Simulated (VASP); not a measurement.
InAs:

```
CELL_PARAMETERS angstrom
4.31140 0.00000 0.00000
-2.15570 3.73378 0.00000
0.00000 0.00000 7.08879
ATOMIC_POSITIONS crystal
In 0.33333 0.66667 0.00059
In 0.66667 0.33333 0.50059
As 0.33333 0.66667 0.37491
As 0.66667 0.33333 0.87491
```

Measurements of this composition are mostly on another form, of space group No. 216.

| Property | Result |
| --- | --- |
| Program | VASP 6.6.1 |
| Task | relaxation of cell and atoms |
| Functional | RPBE |
| Potentials or basis | VASP PAW PBE potentials, release 64 (In_d, As) |
| Cutoff | 600 eV |
| k mesh | 7 × 7 × 4 |
| Occupations | fermi-dirac, width 0.05 eV |
| Spin | no spin polarisation |

At the start: pressure 3.7 GPa; volume 28.53 Å³/atom.

Task: Where does the relaxation end?

Result: Over 9 steps the energy falls by 22.6 meV/atom and the volume is 30.63 Å³/atom (+7.4 %); space group P6_3mc (No. 186, to 0.05 Å).

The path:
| step | energy change (eV) | largest force (eV/Å) | pressure (GPa) | volume (Å³) |
| --- | --- | --- | --- | --- |
| 1 | 0.0000 | 0.0097 | 3.69 | 114.11 |
| 2 | -0.0824 | 0.0192 | -0.92 | 125.31 |
| 3 | -0.0905 | 0.0134 | 0.00 | 122.51 |
| 4 | -0.0905 | 0.0138 | -0.05 | 122.69 |
| 5 | -0.0906 | 0.0067 | 0.01 | 122.53 |
| 6 | -0.0906 | 0.0059 | 0.01 | 122.51 |
| 7 | -0.0906 | 0.0040 | 0.03 | 122.47 |
| 8 | -0.0906 | 0.0054 | 0.02 | 122.50 |
| 9 | -0.0906 | 0.0026 | 0.01 | 122.52 |

Final structure:
```
In As
1.0
     4.41650    0.00000    0.00000
    -2.20825    3.82480    0.00000
     0.00000    0.00000    7.25317
In As
2 2
Direct
  0.33333 0.66667 0.00047
  0.66667 0.33333 0.50047
  0.33333 0.66667 0.37503
  0.66667 0.33333 0.87503
```

Caveat: the PAW data sets were made with another functional, which shifts forces and pressure a little.

Time and hardware: the RPBE cell relaxation behind this (4 atoms in its input) took 9 min (wall time) on one MPI rank of Intel Xeon Platinum 8175M (Skylake/Cascade Lake). Launch command: `mpirun -np 1 vasp_std > vasp.out`. The host was shared with other jobs, which can slow a run.
